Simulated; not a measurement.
# Ge2Mo (I4/mmm) in the unnamed code: band structure with HSE06

Aim: the band structure of Ge2Mo with HSE06.

Program: the unnamed code. These are calculated values, not measurements. Logs are shortened: lines on timing, memory, paths and dates and some standing lists are left out, and cuts for length are marked.

## 1. Starting point

Symmetry: I4/mmm, No. 139, tetragonal system. Conventional cell: a = 3.320 Å, b = 3.320 Å, c = 8.186 Å, α = 90.00°, β = 90.00°, γ = 90.00°. Around Mo (site symmetry 4/mmm) lie 10 Ge at 2.70 to 2.77 Å. Ge (site symmetry 4mm) has 5 Ge at 2.65 to 2.76 Å and 5 Mo at 2.70 to 2.77 Å as nearest neighbours.

The cell comes from a database or a generator and needn't be the stable form of this composition.

## 2. Band structure, HSE06

Input file input:

```
crystal:
  lattice:
    - [-1.6600964644, 1.6600964644, 4.0931896642]
    - [1.6600964644, -1.6600964644, 4.0931896642]
    - [1.6600964644, 1.6600964644, -4.0931896642]
  atoms:
    - { symbol: Mo, position: [0.0, 0.0, 0.0] }
    - { symbol: Ge, position: [0.33832571, 0.33832571, 0.0] }
    - { symbol: Ge, position: [0.66167429, 0.66167429, 0.0] }
hamiltonian:
  xc: hse06
  pseudopotentials: { kind: paw }
kpoints:
  mp_grid: { grid: [8, 8, 8] }
  band_path:
    path:
      - [[0.0, 0.0, 0.0], [-0.5, 0.5, 0.0], [-0.5, 0.5, -0.082245646], [-0.291122823, 0.291122823, -0.291122823], [0.0, 0.0, 0.0], [0.5, 0.5, -0.5], [0.291122823, 0.708877177, -0.708877177], [0.0, 0.5, -0.5], [-0.25, 0.75, -0.25], [0.082245646, 0.917754354, -0.5], [0.5, 0.5, -0.5]]
      - [[-0.5, 0.5, 0.0], [-0.25, 0.75, -0.25]]
    npoints: 4
scf:
  occupations: { method: fermi_dirac, width: 0.05 }
  n_extra_bands: 7
output:
  forces: true
  stress: true
  eigenvalues: true
  fatbands: false
```

Potentials or basis: unnamed-code PAW.

Standard output:

```text
Warning: output.stress: scf.convergence.dr2_threshold = 1e-7 eV (the SCF's general default) is looser than the 3e-10 eV advised for a printed stress (1e-10 eV for each atom of the cell: 3). What an SCF threshold leaves in a stress goes as its square root, and in the free energy as the threshold itself, and one threshold admits the most on a small cell: of the crystals measured, under no hybrid functional and no lock of the moments, on runs that ended without the residual-converged pass, on stresses that held no estimate of that error, the worst erred by over 100 MPa in a component at 1e-7 eV an atom and by under 5 at 1e-10. Set scf.convergence.dr2_threshold to 3e-10 eV or tighter. The threshold is an SCF's pass mark: one that does not reach it within its budget of iterations ends unconverged, or closes short of it on a stop that the run arms, and scf.convergence.dr2_threshold's page says what that costs each kind of run
Warning: output.stress: scf.exx.energy_threshold = 1e-6 eV is looser than the 3e-8 eV advised for a stress under a hybrid functional (1e-8 eV for each atom of the cell: 3). Every SCF of the exchange loop can meet its threshold on dr2 while the loop round them stops early: no threshold on dr2 bounds what that leaves in the stress. Set scf.exx.energy_threshold to 3e-8 eV or tighter. The threshold is the loop's pass mark: a loop that does not reach it within its budget of cycles ends unconverged, and scf.exx.energy_threshold's page has the law
basis.fft_grid_basis auto: the FFT boxes are laid along the combinations [[1, 0, 1], [0, 1, 1], [0, 0, 1]] of the cell's own vectors, 3.320, 3.320 and 4.719 Å long. The dense box has 24×24×32 points. Along the cell's own vectors, as sized, it would have 32×32×32, 1.78 times as many. Of the 16 symmetry operations that the crystal satisfies within crystal.symmetry.tolerance (time reversal apart; of a slab, those that keep its plane) the dense box along the cell's own vectors carries 16, and the one as laid loses 12 of those. basis.fft_grid_basis: typed keeps the cell's own vectors: state it where this run's energies or levels are differenced outside the engine with another run's, or held beside a run that keeps those vectors.
scf.n_extra_bands = 7 over 21 filled bands (N_el = 42.0): the run solves 28 bands
GPUs: using 1 of 1 available (devices: 1).
Engine: dft, x86_64-unknown-linux-gnu
Pseudopotentials: kind: paw
Pseudopotential: Mo, paw, valence charge 14, recommended cutoff 420 eV (normal), Mo.paw
Pseudopotential: Ge, paw, valence charge 14, recommended cutoff 420 eV (normal), Ge.paw
Functional definition: HSE06
  parameter a = 0.25
  parameter omega = 0.11/bohr
  exchange = pbe_x - a*pbe_x_sr(omega) + a*exact_x_sr(omega)
  correlation = pbe_c
device memory: the entry about to start is reckoned to put 1.3 GiB on a device that reports 78.6 GiB free (of which the cap on the GPU budget leaves the run 18.0 GiB)
GPU FFT provider: cuFFT
GPU libraries: cuBLAS 13.8.2, cuFFT 12.4.0, cuSOLVER 12.3.4
Crystal: 3 atoms, lattice volume = 45.122 Å³
Basis set: ecut = 420 eV, 897 PW (Γ), FFT grids on a1+a3, a2+a3, a3, exchange–correlation on 48×48×64 points (8 copies of the dense FFT grid, shifted against one another)
Bands: 28, of which v1, the nominal top of the filled ones, is band 21 counted from 1 (20 counted from 0)
Symmetry: 16 space group operations
Space group: I4/mmm (ITA 139), of the structure as read, at distance tolerance 3.6e-5 Å
k-points: 59 of 512
Non-local potential: Mo, projectors of the file, l = 0: 3, l = 1: 2, l = 2: 2, l = 3: 1
Non-local potential: Ge, projectors of the file, l = 0: 2, l = 1: 2, l = 2: 3, l = 3: 1
PAW form: soft (Blöchl's): semilocal exchange-correlation on the pseudo side does not see the compensation charge
PAW frozen core: Mo, regenerated for the run's functional, and the local potential with it (the file was generated under x = pbe(κ = 0.804, μ = 0.2195149727645171), c = pbe(β = 0.06672455060314922))
PAW frozen core: Ge, regenerated for the run's functional, and the local potential with it (the file was generated under x = pbe(κ = 0.804, μ = 0.2195149727645171), c = pbe(β = 0.06672455060314922))
PAW one-centre angular grid: Mo, 590 points (default); XC on 64 Gauss nodes
PAW one-centre angular grid: Ge, 590 points (default); XC on 64 Gauss nodes
Initial density: superposition of atomic densities (neutral atoms: chi_scale 0, normalization atom), corrected by the library's trained network
Initial wavefunctions: pseudopotential atomic-orbital guess
GPU buffer pool allocated for 18432 grid points (all kernels)
GPU transforms: local potential and band sums: pruned to the plane-wave sphere, on 24×24×32
Functional: x = pbe(κ = 0.804, μ = 0.2195149727645171), c = pbe(β = 0.06672455060314922), warm-up for x = pbe(κ = 0.804, μ = 0.2195149727645171) + 0.25 (exact − pbe) at short range (hse, ω = 0.20786987370883472 Å⁻¹), c = pbe(β = 0.06672455060314922); HSE06 as pw.x's `hse` composes it (authors' and Libxc's form: `xc: wpbeh`)
SCF iter   1: F=—  HF=-13546.400623 eV  |F-HF|=—  |Δ(HF+E_count)|=         —  Δρ=2.72e-3  dr2=1.72e-3  ethr=1.77e-3  ⟨swp⟩=6.1  Hψ=6456  notcnv=0
preconditioner: auto → Kerker (q_TF=auto, 2.696 Å⁻¹)  [metal: Δε(μ)=0.075 eV  Ē_g=20.863 eV  σ=0.050 eV  W_gap=0.35  n_scr=14 (ndim 8)  ℏωp=32.2 eV  f_vac=0.000  D(μ)=0.49/eV (n_scr^D=0)]
SCF iter   2: F=—  HF=-13546.401183 eV  |F-HF|=—  |Δ(HF+E_count)|=   5.60e-4  Δρ=1.61e-3  dr2=6.90e-4  ethr=4.08e-6  ⟨swp⟩=3.0  Hψ=3635  notcnv=0  defer=1
SCF iter   3: F=—  HF=-13546.401365 eV  |F-HF|=—  |Δ(HF+E_count)|=   1.82e-4  Δρ=3.71e-4  dr2=9.19e-5  ethr=1.64e-6  ⟨swp⟩=3.0  Hψ=3159  notcnv=0  defer=1
SCF iter   4: F=—  HF=-13546.401328 eV  |F-HF|=—  |Δ(HF+E_count)|=   3.68e-5  Δρ=1.42e-4  dr2=1.01e-5  ethr=2.19e-7  ⟨swp⟩=3.0  Hψ=3776  notcnv=0  defer=1
iter 5 solved again at ethr=8.27e-10 eV; its pass at ethr=2.40e-8 eV (dr2=3.48e-7 eV) is discarded
SCF iter   5: F=—  HF=-13546.401327 eV  |F-HF|=—  |Δ(HF+E_count)|=   7.61e-7  Δρ=2.65e-5  dr2=3.16e-7  ethr=8.27e-10  ⟨swp⟩=3.1  Hψ=6444  notcnv=0  defer=1
eigensolver tolerance schedule: the retry pair's looser diagonalisation over-reported the residual by 0.10 of it (diagonalisation noise at 0.10 of the residual, at the tolerance the schedule requests for it); recorded, not acted on — ethr = c·dr2/N_el stays at c = 1.0e-1
SCF iter   6: F=—  HF=-13546.401327 eV  |F-HF|=—  |Δ(HF+E_count)|=   1.33e-8  Δρ=5.89e-6  dr2=1.40e-8  ethr=7.52e-10  ⟨swp⟩=2.9  Hψ=3036  notcnv=0
SCF iter   7: F=-13546.401327 eV  HF=-13546.401327 eV  |F-HF|=3.42e-10  |Δ(HF+E_count)|=   1.15e-9  Δρ=1.41e-6  dr2=6.94e-10  ethr=3.34e-11  ⟨swp⟩=3.6  Hψ=3924  notcnv=0
SCF 1 converged in 7 iterations: F = -13546.401327 eV  dr2 = 6.94e-10
[... 18 lines left out ...]
SCF iter   5: F=—  HF=-13550.181551 eV  |F-HF|=—  |Δ(HF+E_count)|=   7.61e-4  Δρ=5.89e-4  dr2=2.26e-4  ethr=4.25e-6  ⟨swp⟩=3.0  Hψ=3043  notcnv=0
SCF iter   6: F=—  HF=-13550.181810 eV  |F-HF|=—  |Δ(HF+E_count)|=   2.59e-4  Δρ=2.99e-4  dr2=4.75e-5  ethr=4.10e-7  ⟨swp⟩=3.1  Hψ=3436  notcnv=0
SCF iter   7: F=-13550.181798 eV  HF=-13550.181799 eV  |F-HF|=7.15e-7  |Δ(HF+E_count)|=   1.04e-5  Δρ=7.21e-5  dr2=4.15e-6  ethr=9.20e-8  ⟨swp⟩=3.1  Hψ=3332  notcnv=0
SCF 2 stopped early in 7 iterations: F = -13550.181798 eV  dr2 = 4.15e-6
  Residual-converged pass: ⟨swp⟩=4.0  Hψ=4923  notcnv=0  max |occ|·‖R‖ = 6.6e-6 eV (tolerance 6.7e-6 eV)  dr2=4.22e-6  dr2_onsite=4.24e-8  max |Δocc| = 1.4e-8
hybrid outer 1: dexx = +1.675e-2 eV, tail = 6.39e-5 eV
GPU FFT provider: cuFFT
GPU libraries: cuBLAS 13.8.2, cuFFT 12.4.0, cuSOLVER 12.3.4
GPU buffer pool allocated for 18432 grid points (all kernels)
GPU transforms: local potential and band sums: pruned to the plane-wave sphere, on 24×24×32
Exchange kernel: α = 0.2500, screened, ω = 0.2079 Å⁻¹, Wigner–Seitz truncation, v(0) = 1046.9121 eV·Å³, q-mesh 8×8×8, nearest image of the exchange supercell L = 26.56 Å, pair-density grid 24×24×30, without the augmentation charges, whose exchange is taken in its separable form by FFT convolution over the k-point mesh (the finest that the files' search goes to), smooth part of the exact exchange by density-matrix convolution in up to 8.45 GiB of GPU memory as planned if the GPU has room (build and FFT work areas not counted)
Frozen-core exchange: fock
SCF iter   1: F=—  HF=-13550.182084 eV  |F-HF|=—  |Δ(HF+E_count)|=         —  Δρ=1.13e-4  dr2=8.79e-6  ethr=7.61e-7  ⟨swp⟩=4.1  Hψ=3710  notcnv=0
preconditioner: auto → none  [insulator: Δε(μ)=0.119 eV  Ē_g=23.786 eV  σ=0.050 eV  W_gap=0.53  n_scr=14 (ndim 8)  ℏωp=32.2 eV  f_vac=0.000  D(μ)=0.21/eV (n_scr^D=0)]
SCF iter   2: F=—  HF=-13550.182084 eV  |F-HF|=—  |Δ(HF+E_count)|=   2.49e-7  Δρ=2.89e-5  dr2=3.53e-7  ethr=1.62e-8  ⟨swp⟩=3.7  Hψ=3968  notcnv=0
SCF iter   3: F=—  HF=-13550.182085 eV  |F-HF|=—  |Δ(HF+E_count)|=   9.53e-7  Δρ=1.65e-5  dr2=1.64e-7  ethr=2.80e-10  ⟨swp⟩=4.2  Hψ=4696  notcnv=0
SCF iter   4: F=—  HF=-13550.182085 eV  |F-HF|=—  |Δ(HF+E_count)|=   1.02e-7  Δρ=3.37e-6  dr2=1.33e-8  ethr=2.49e-10  ⟨swp⟩=3.0  Hψ=3910  notcnv=0
SCF iter   5: F=—  HF=-13550.182085 eV  |F-HF|=—  |Δ(HF+E_count)|=   2.96e-8  Δρ=4.63e-6  dr2=1.97e-8  ethr=1.89e-11  ⟨swp⟩=4.3  Hψ=4686  notcnv=0  defer=4
SCF iter   6: F=—  HF=-13550.182085 eV  |F-HF|=—  |Δ(HF+E_count)|=   7.47e-9  Δρ=3.09e-6  dr2=7.31e-9  ethr=1.89e-11  ⟨swp⟩=4.0  Hψ=4493  notcnv=0
SCF iter   7: F=—  HF=-13550.182085 eV  |F-HF|=—  |Δ(HF+E_count)|=   1.45e-8  Δρ=1.37e-6  dr2=2.41e-9  ethr=1.43e-11  ⟨swp⟩=3.0  Hψ=3517  notcnv=0
SCF iter   8: F=—  HF=-13550.182085 eV  |F-HF|=—  |Δ(HF+E_count)|=   3.67e-9  Δρ=3.12e-7  dr2=4.08e-10  ethr=2.60e-12  ⟨swp⟩=3.0  Hψ=3879  notcnv=0
SCF iter   9: F=-13550.182085 eV  HF=-13550.182085 eV  |F-HF|=1.24e-10  |Δ(HF+E_count)|=  7.26e-10  Δρ=6.96e-7  dr2=1.81e-10  ethr=1.00e-12  ⟨swp⟩=3.3  Hψ=4097  notcnv=0
SCF 3 converged in 9 iterations: F = -13550.182085 eV  dr2 = 1.81e-10
  Residual-converged pass: ⟨swp⟩=2.9  Hψ=3001  notcnv=0  max |occ|·‖R‖ = 2.7e-7 eV (tolerance 2.7e-7 eV)  dr2=1.82e-10  dr2_onsite=1.36e-11  max |Δocc| = 2.1e-13
hybrid outer 2: dexx = +1.172e-6 eV, tail = 2.56e-8 eV, Δε = 2.69e-3 eV (about 6.78e-5 eV left of the loop's levels), ΔF = 1.01e-3 eV/Å (tail 3.58e-4)
device memory: the entry about to start is reckoned to put 0.5 GiB on a device that reports 78.5 GiB free (of which the cap on the GPU budget leaves the run 18.0 GiB)
NSCF: frozen V_eff on 46 k-points, pencils in batches of 32, up to order 124
hybrid SCF converged: 2 outer / 16 inner (+7 warm-up), last move |dexx| = 1.17e-6 eV, tail = 2.56e-8 eV
Stability not checked: this state was not tested for a lower state beside it, because the functional holds exact exchange (a hybrid, or Hartree-Fock), whose exchange loop this test does not read (fock_operator; see scf.lower_state_search)
Free energy (F): -13550.182085 eV
Frozen-core exchange: fock
Harris-Foulkes:  -13550.182085 eV  (|F-HF|=1.24e-10)
Internal energy: -13550.180472 eV  (E = F + TS)
E sigma→0 (E₀):  -13550.181278 eV
Entropy (-TS):   -0.001613 eV (-0.538 meV/atom)
Fermi energy:    17.011451 eV
--- Per-component energies (eV) ---
  E_band       = -279.365556
  E_kinetic    = 665.783037
  E_local      = -4654.116390  (includes V_loc(G=0)·N_el)
  E_nonlocal   = 981.521052
  E_hartree    = 1984.499650
  E_xc         = -270.813993
  E_vxc        = -288.553809  (∫ρ·V_xc dr)
  E_exx        = -151.379810  (= α·E_x^exact, valence–valence)
  E_paw        = -7160.480050  (= ΣΔE_a)
  E_vpaw       = -650.240074  (= ΣTr[D̂ρ^β])
  E_aug_tail   = 0.000677  (compensation charges beyond the density's cutoff)
  E_ewald      = -4944.024653
  E_core_change = -1.169992  (= ΣΔE_core)
  E_smearing   = -0.001613  (= −TS)
  E_closure    = 0.000000  (closes the sum)
  Σ components = -13550.182085   (vs F -13550.182085, Δ=0.00e0)
--- Forces (eV/Å), atoms counted from 1 ---
  atom   1  Mo     0.00000000     0.00000000     0.00000000
  atom   2  Ge     0.00000000    -0.00000000     0.07013499
  atom   3  Ge    -0.00000000     0.00000000    -0.07013499
  max |Σ_I F_I| component: 2.78e-17 eV/Å
--- Stress (GPa, compression-positive) ---
       -2.695919      -0.000000       0.000000
       -0.000000      -2.695919       0.000000
        0.000000       0.000000      -2.399692
  P = ⅓ Tr σ = -2.5972 GPa (-25.972 kbar)
--- Band table (eV; the first three rows and the last of 59) ---
  k-point 0: bands = ["-47.9365", "-20.6783", "-20.6051", "-20.6051", "-11.1679", "-11.1609", "-11.1399", "-11.1146", "-11.1146", "-11.0783", "-11.0779", "-11.0742", "-11.0742", "-11.0383", "1.8357", "10.2608", "11.9020", "14.0709", "14.1500", "14.1500", "17.2748", "20.0560", "20.9518", "20.9518", "21.3089", "22.4783", "22.5270", "22.5270"]
  k-point 1: bands = ["-47.9326", "-20.6726", "-20.6345", "-20.6335", "-11.1730", "-11.1513", "-11.1429", "-11.1222", "-11.1132", "-11.0869", "-11.0817", "-11.0699", "-11.0626", "-11.0315", "2.3329", "10.6746", "11.0811", "13.2623", "14.1532", "15.2992", "15.7505", "18.7336", "20.5101", "21.1109", "21.4604", "21.6762", "24.3154", "25.1731"]
  k-point 2: bands = ["-47.9232", "-20.7031", "-20.7013", "-20.6591", "-11.1968", "-11.1421", "-11.1382", "-11.1310", "-11.0993", "-11.0936", "-11.0880", "-11.0582", "-11.0549", "-11.0152", "3.7113", "10.3231", "11.0630", "11.6889", "14.0646", "14.4951", "15.2118", "19.2893", "20.7586", "20.9806", "21.0626", "21.6036", "23.3493", "25.4513"]
  k-point 58: bands = ["-47.9366", "-20.6855", "-20.6040", "-20.6040", "-11.2191", "-11.1719", "-11.1587", "-11.1587", "-11.1586", "-11.0680", "-11.0470", "-11.0336", "-11.0336", "-11.0113", "3.7979", "5.3093", "13.8226", "15.2688", "16.2101", "16.2101", "16.4943", "16.4943", "17.3448", "20.7327", "21.8190", "24.9511", "26.6083", "27.1693"]
```

It took 3.7 min on 1 × NVIDIA H100 80GB HBM3 with 2 threads of AMD EPYC 7R13 (Zen 3), shared host; peak memory 4.9 GiB.

Results:

| Item | Value |
| --- | --- |
| Free energy | -13550.1821 eV |
| Pressure | -2.6 GPa |
| Largest force | 0.070 eV/Å |
| Band gap on the k mesh | none (metal or under the smearing width) |

Forces in eV/Å, atoms in the order of the input:
```
Mo   0.000  0.000  0.000
Ge   0.000  0.000  0.070
Ge   0.000  0.000 -0.070
```

Levels at the corners of the path, in eV from the Fermi level:
```
point  band 19  band 20  band 21  band 22  band 23  band 24
    Γ    -2.86    -2.86     0.26     3.04     3.94     3.94
    X    -4.60    -3.29    -1.50     2.59     2.68     3.43
    Y    -4.62    -3.16    -2.05     2.14     2.20     2.53
    S    -2.78    -2.60    -0.34     1.92     3.95     4.19
    Γ    -2.86    -2.86     0.26     3.04     3.94     3.94
    Z    -0.80    -0.80    -0.52    -0.52     0.33     3.72
   S1    -2.78    -2.60    -0.34     1.92     3.95     4.19
    N    -2.85    -2.52    -0.40     2.48     3.40     3.89
    P    -3.11    -2.37    -2.37     0.06     2.59     4.58
   Y1    -4.62    -3.16    -2.05     2.14     2.20     2.53
    Z    -0.80    -0.80    -0.52    -0.52     0.33     3.72
    X    -4.60    -3.29    -1.50     2.59     2.68     3.43
    P    -3.11    -2.37    -2.37     0.06     2.59     4.58
```

Caveat: the PAW data sets come from PBE, with cores solved anew for the run's functional, which leaves a small shift of forces and pressure; the thresholds are loose for stress.
